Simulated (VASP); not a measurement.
Crystal: HfBe13.

```
Hf Be
1.0
     0.00000    4.98055    4.98055
     4.98055    0.00000    4.98055
     4.98055    4.98055    0.00000
Hf Be
2 26
Cartesian
  7.4708 7.4708 7.4708
  2.4903 2.4903 2.4903
  6.1383 6.7510 4.9805
  3.8227 6.7510 4.9805
  4.9805 4.9805 4.9805
  0.0000 0.0000 0.0000
  6.1383 3.2101 4.9805
  4.9805 8.1907 6.1383
  4.9805 8.1907 3.8227
  1.7704 6.1383 4.9805
  8.1907 3.8227 4.9805
  6.1383 4.9805 1.7704
  6.1383 4.9805 8.1907
  6.7510 4.9805 6.1383
  4.9805 3.8227 6.7510
  4.9805 6.1383 6.7510
  3.2101 4.9805 3.8227
  3.2101 4.9805 6.1383
  4.9805 6.1383 3.2101
  6.7510 4.9805 3.8227
  4.9805 3.8227 3.2101
  1.7704 3.8227 4.9805
  4.9805 1.7704 6.1383
  3.8227 4.9805 1.7704
  3.8227 4.9805 8.1907
  4.9805 1.7704 3.8227
  8.1907 6.1383 4.9805
  3.8227 3.2101 4.9805
```

The cell comes from a database or a generator and needn't be the stable form of this composition.

Base run:

| Item | Value |
| --- | --- |
| Program | VASP 6.6.1 |
| Functional | PBE |
| Potentials or basis | VASP PAW PBE potentials, release 64 (Hf_pv, Be) |
| Cutoff | 520 eV |
| k mesh | 6 × 6 × 6 |
| Occupations | fermi-dirac, width 0.05 eV |
| Spin | no spin polarisation |

Its results: band gap on the k mesh none (metal or under the smearing width); pressure -0.1 GPa; largest force 0.054 eV/Å.

Task: The run is repeated on the same cell with these changes: functional from PBE to LDA; potentials or basis from VASP PAW PBE potentials, release 64 (Hf_pv, Be) to VASP PAW LDA potentials, release 64 (Hf_pv, Be). What comes out?

Result: Band gap on the k mesh none (metal or under the smearing width); pressure -6.0 GPa; largest force 0.097 eV/Å.

Cost: of two timed runs behind this (inputs of 28 atoms), the shorter took 12 min of wall time and the longer 17 min, on one MPI rank of Intel Xeon 6975P-C (Granite Rapids). Launch command: `mpirun -np 1 vasp_std > vasp.out`. The hosts were shared with other jobs, which can slow a run.
